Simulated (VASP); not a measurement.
# Sb2S3 (Stibnite) (Pnma) in VASP: a series of runs, part 3 of 3

VASP 6.6.1.

**5. Relaxation of cell and atoms, PBEsol**

This run uses another cell than the first one, of 23.59 Å³/atom, 0.968 times its volume.

INCAR

```
SYSTEM = Sb2S3
  PREC = Accurate
  ENCUT = 600
  EDIFF = 1E-7
  ISMEAR = 0
  SIGMA = 0.03
  LREAL = .False.
  LASPH = .True.
  NELM = 80
  ALGO = Normal
  ISIF = 3
  LWAVE = .False.
  LCHARG = .False.
  GGA = PS
  IBRION = 2
  NSW = 90
  EDIFFG = -0.005
  KPAR = 4
```

KPOINTS

```
regular mesh
0
Gamma
  4 8 4
  0 0 0
```

POSCAR

```
Sb2S3                                   
1.0
   11.2845302299      0.0000000000      0.0000000000
    0.0000000000      3.8296211943      0.0000000000
    0.0000000000     -0.0000000000     10.9181765805
  Sb              S             
     8    12
Direct
     0.4754480274759359    0.2500000000000000    0.3259066344764594
     0.0245519725240640    0.7500000000000000    0.8259066344764595
     0.9754480274759361    0.2500000000000000    0.1740933655235405
     0.5245519725240639    0.7500000000000000    0.6740933655235405
     0.3472530307959913    0.7500000000000000    0.0323188464540695
     0.1527469692040088    0.2500000000000000    0.5323188464540695
     0.8472530307959912    0.7500000000000000    0.4676811535459304
     0.6527469692040088    0.2500000000000000    0.9676811535459305
     0.2902209768917202    0.2500000000000000    0.1914533679309812
     0.2097790231082798    0.7500000000000000    0.6914533679309812
     0.7902209768917203    0.2500000000000000    0.3085466320690188
     0.7097790231082797    0.7500000000000000    0.8085466320690188
     0.5485236457442748    0.7500000000000000    0.1269945426137458
     0.9514763542557252    0.2500000000000000    0.6269945426137457
     0.0485236457442747    0.7500000000000000    0.3730054573862541
     0.4514763542557251    0.2500000000000000    0.8730054573862543
     0.3740520403601438    0.7500000000000000    0.4424432104455342
     0.1259479596398561    0.2500000000000000    0.9424432104455341
     0.8740520403601438    0.7500000000000000    0.0575567895544658
     0.6259479596398562    0.2500000000000000    0.5575567895544659
```

On the command line:

```bash
> cat potpaw_PBE.64/Sb/POTCAR potpaw_PBE.64/S/POTCAR > POTCAR
> mpirun -np 4 vasp_std > vasp.out
```

Wall time 16 min (4 MPI ranks of AMD EPYC 9R14 (Zen 4), shared host); peak memory 1.4 GiB.

The run converged. Its results:

| Quantity | Value |
| --- | --- |
| Free energy | -94.9077 eV |
| Relaxed volume | 23.58 Å³/atom |
| Relaxed cell | a = 11.285 Å, b = 3.828 Å, c = 10.916 Å, α = 90.00°, β = 90.00°, γ = 90.00° |
| Space group after relaxing (to 0.05 Å) | Pnma (No. 62) |
| Energy gained by relaxing | 0.0 meV/atom |
| Ionic steps | 4 |
| Pressure after relaxing | 0.0 GPa |
| Largest force after relaxing | 0.004 eV/Å |
| Band gap on the k mesh | 1.18 eV, indirect (least direct gap 1.19 eV) |

Forces in eV/Å, atoms in the order of the input:
```
Sb   0.002  0.000 -0.002
Sb  -0.002  0.000 -0.002
Sb   0.002  0.000  0.002
Sb  -0.002  0.000  0.002
Sb  -0.001  0.000 -0.001
Sb   0.001  0.000 -0.001
Sb  -0.001  0.000  0.001
Sb   0.001  0.000  0.001
S   -0.001  0.000  0.003
S    0.001  0.000  0.003
S   -0.001  0.000 -0.003
S    0.001  0.000 -0.003
S   -0.001  0.000 -0.003
S    0.001  0.000 -0.003
S   -0.001  0.000  0.003
S    0.001  0.000  0.003
S    0.002  0.000  0.002
S   -0.002  0.000  0.002
S    0.002  0.000 -0.002
S   -0.002  0.000 -0.002
```

Final structure:
```
Sb S
1.0
    11.28518    0.00000    0.00000
     0.00000    3.82837    0.00000
     0.00000    0.00000   10.91620
Sb S
8 12
Direct
  0.47548 0.25000 0.32595
  0.02452 0.75000 0.82595
  0.97548 0.25000 0.17405
  0.52452 0.75000 0.67405
  0.34723 0.75000 0.03229
  0.15277 0.25000 0.53229
  0.84723 0.75000 0.46771
  0.65277 0.25000 0.96771
  0.29017 0.25000 0.19146
  0.20983 0.75000 0.69146
  0.79017 0.25000 0.30854
  0.70983 0.75000 0.80854
  0.54855 0.75000 0.12694
  0.95145 0.25000 0.62694
  0.04855 0.75000 0.37306
  0.45145 0.25000 0.87306
  0.37409 0.75000 0.44243
  0.12591 0.25000 0.94243
  0.87409 0.75000 0.05757
  0.62591 0.25000 0.55757
```

Levels at points of the mesh, in eV from the valence-band top:
| k point | band 54 | band 55 | band 56 | band 57 | band 58 | band 59 |
| --- | --- | --- | --- | --- | --- | --- |
| (0.00, 0.00, 0.00) | -0.22 | -0.17 | 0.00 | 1.23 | 1.47 | 1.51 |
| (0.50, 0.00, 0.00) | -0.18 | -0.04 | -0.04 | 1.44 | 1.44 | 1.71 |
| (0.00, 0.50, 0.00) | -0.69 | -0.12 | -0.12 | 1.90 | 1.90 | 2.16 |
| (0.50, 0.50, 0.00) | -0.41 | -0.41 | -0.41 | 2.13 | 2.13 | 2.13 |
| (0.00, 0.00, 0.50) | -0.19 | -0.13 | -0.13 | 1.20 | 1.20 | 2.02 |
| (0.50, 0.00, 0.50) | -0.37 | -0.32 | -0.32 | 1.27 | 1.27 | 2.02 |
| (0.00, 0.50, 0.50) | -0.83 | -0.52 | -0.52 | 1.71 | 1.71 | 1.89 |
| (0.50, 0.50, 0.50) | -0.86 | -0.86 | -0.86 | 1.93 | 1.93 | 1.93 |

Caveat: the PAW data sets were made with another functional, which shifts forces and pressure a little; spin-orbit coupling is left out, which moves the levels of the heavy elements.

**6. Relaxation of cell and atoms, PBEsol**

INCAR

```
SYSTEM = Sb2S3
PREC     = Accurate       ! precision mode
ENCUT    = 600            ! plane-wave cutoff, eV
EDIFF    = 1E-6           ! SCF threshold, eV
ISMEAR   = 0              ! smearing method
SIGMA    = 0.03           ! smearing width, eV
LREAL    = .False.        ! projectors in reciprocal space
LASPH    = .True.         ! aspherical terms in the spheres
NELM     = 80             ! most SCF steps
ALGO     = Normal         ! electronic algorithm
ISIF     = 3              ! what is computed and relaxed
LWAVE    = .False.        ! write WAVECAR
LCHARG   = .False.        ! write CHGCAR
GGA      = PS             ! functional
IBRION   = 2              ! ionic algorithm
NSW      = 90             ! ionic steps
EDIFFG   = -0.01          ! ionic threshold
KPAR     = 4
```

KPOINTS

```
Automatic mesh
0
Gamma
  4 8 4
  0 0 0
```

POSCAR

```
Sb2S3
1.0
   11.3110000000      0.0000000000      0.0000000000
    0.0000000000      3.8389000000      0.0000000000
    0.0000000000      0.0000000000     11.2230000000
Sb S
8 12
Direct
    0.4706100000      0.2500000000      0.3259500000
    0.0293900000      0.7500000000      0.8259500000
    0.9706100000      0.2500000000      0.1740500000
    0.5293900000      0.7500000000      0.6740500000
    0.3505900000      0.7500000000      0.0360200000
    0.1494100000      0.2500000000      0.5360200000
    0.8505900000      0.7500000000      0.4639800000
    0.6494100000      0.2500000000      0.9639800000
    0.2921400000      0.2500000000      0.1918100000
    0.2078600000      0.7500000000      0.6918100000
    0.7921400000      0.2500000000      0.3081900000
    0.7078600000      0.7500000000      0.8081900000
    0.5498000000      0.7500000000      0.1230000000
    0.9502000000      0.2500000000      0.6230000000
    0.0498000000      0.7500000000      0.3770000000
    0.4502000000      0.2500000000      0.8770000000
    0.3751000000      0.7500000000      0.4389000000
    0.1249000000      0.2500000000      0.9389000000
    0.8751000000      0.7500000000      0.0611000000
    0.6249000000      0.2500000000      0.5611000000
```

Potentials or basis: VASP PAW PBE potentials, release 64 (Sb, S).

On the command line:

```bash
> cat potpaw_PBE.64/Sb/POTCAR potpaw_PBE.64/S/POTCAR > POTCAR
> mpirun -np 4 vasp_std > vasp.out
```

Run time: 1.6 h. Hardware: 4 MPI ranks of AMD EPYC 7R43 (Zen 3), shared host; peak memory 1.5 GiB.

It converged, with:

```
Free energy                            : -94.9083 eV
Relaxed volume                         : 23.59 Å³/atom
Relaxed cell                           : a = 11.285 Å, b = 3.830 Å, c = 10.918 Å, α = 90.00°, β = 90.00°, γ = 90.00°
Space group after relaxing (to 0.05 Å) : Pnma (No. 62)
Energy gained by relaxing              : 5.4 meV/atom
Ionic steps                            : 15
Pressure after relaxing                : 0.0 GPa
Largest force after relaxing           : 0.008 eV/Å
Band gap on the k mesh                 : 1.18 eV, indirect (least direct gap 1.19 eV)
```

Forces in eV/Å, atoms in the order of the input:
```
Sb   0.002  0.000  0.007
Sb  -0.002  0.000  0.007
Sb   0.002  0.000 -0.007
Sb  -0.002  0.000 -0.007
Sb  -0.002  0.000 -0.003
Sb   0.002  0.000 -0.003
Sb  -0.002  0.000  0.003
Sb   0.002  0.000  0.003
S   -0.006  0.000 -0.001
S    0.006  0.000 -0.001
S   -0.006  0.000  0.001
S    0.006  0.000  0.001
S    0.003  0.000 -0.007
S   -0.003  0.000 -0.007
S    0.003  0.000  0.007
S   -0.003  0.000  0.007
S    0.007  0.000 -0.004
S   -0.007  0.000 -0.004
S    0.007  0.000  0.004
S   -0.007  0.000  0.004
```

The path:
| step | energy change (eV) | largest force (eV/Å) | pressure (GPa) | volume (Å³) |
| --- | --- | --- | --- | --- |
| 1 | 0.0000 | 0.2717 | -0.32 | 487.32 |
| 2 | -0.0489 | 0.1533 | -0.30 | 483.86 |
| 3 | -0.0594 | 0.1583 | -0.25 | 481.32 |
| 4 | -0.0800 | 0.1252 | 0.11 | 476.82 |
| 5 | -0.0827 | 0.1729 | 0.31 | 474.48 |
| 6 | -0.0958 | 0.1301 | -0.19 | 474.88 |
| 7 | -0.0960 | 0.1329 | -0.26 | 474.94 |
| 8 | -0.1049 | 0.0590 | 0.00 | 471.95 |
| 9 | -0.1050 | 0.0605 | 0.04 | 471.56 |
| 10 | -0.1067 | 0.0418 | 0.00 | 471.70 |
| 11 | -0.1074 | 0.0306 | -0.03 | 471.85 |
| 12 | -0.1080 | 0.0223 | 0.06 | 471.39 |
| 13 | -0.1080 | 0.0248 | 0.07 | 471.32 |
| 14 | -0.1083 | 0.0113 | 0.01 | 471.64 |
| 15 | -0.1084 | 0.0080 | -0.02 | 471.83 |

Final structure:
```
Sb S
1.0
    11.28453    0.00000    0.00000
     0.00000    3.82962    0.00000
     0.00000    0.00000   10.91818
Sb S
8 12
Direct
  0.47545 0.25000 0.32591
  0.02455 0.75000 0.82591
  0.97545 0.25000 0.17409
  0.52455 0.75000 0.67409
  0.34725 0.75000 0.03232
  0.15275 0.25000 0.53232
  0.84725 0.75000 0.46768
  0.65275 0.25000 0.96768
  0.29022 0.25000 0.19145
  0.20978 0.75000 0.69145
  0.79022 0.25000 0.30855
  0.70978 0.75000 0.80855
  0.54852 0.75000 0.12699
  0.95148 0.25000 0.62699
  0.04852 0.75000 0.37301
  0.45148 0.25000 0.87301
  0.37405 0.75000 0.44244
  0.12595 0.25000 0.94244
  0.87405 0.75000 0.05756
  0.62595 0.25000 0.55756
```

Levels at points of the mesh, in eV from the valence-band top:
| k point | band 53 | band 54 | band 55 | band 56 | band 57 | band 58 | band 59 | band 60 |
| --- | --- | --- | --- | --- | --- | --- | --- | --- |
| (0.00, 0.00, 0.00) | -0.27 | -0.22 | -0.17 | 0.00 | 1.24 | 1.47 | 1.51 | 1.82 |
| (0.50, 0.00, 0.00) | -0.18 | -0.18 | -0.04 | -0.04 | 1.44 | 1.44 | 1.71 | 1.71 |
| (0.00, 0.50, 0.00) | -0.68 | -0.68 | -0.12 | -0.12 | 1.90 | 1.90 | 2.17 | 2.17 |
| (0.50, 0.50, 0.00) | -0.41 | -0.41 | -0.41 | -0.41 | 2.13 | 2.13 | 2.13 | 2.13 |
| (0.00, 0.00, 0.50) | -0.19 | -0.19 | -0.13 | -0.13 | 1.20 | 1.20 | 2.02 | 2.02 |
| (0.50, 0.00, 0.50) | -0.37 | -0.37 | -0.32 | -0.32 | 1.27 | 1.27 | 2.02 | 2.02 |
| (0.00, 0.50, 0.50) | -0.83 | -0.83 | -0.52 | -0.52 | 1.71 | 1.71 | 1.89 | 1.89 |
| (0.50, 0.50, 0.50) | -0.86 | -0.86 | -0.86 | -0.86 | 1.93 | 1.93 | 1.93 | 1.93 |

Caveat: the PAW data sets were made with another functional, which shifts forces and pressure a little; spin-orbit coupling is left out, which moves the levels of the heavy elements. A k mesh can miss the band edges.
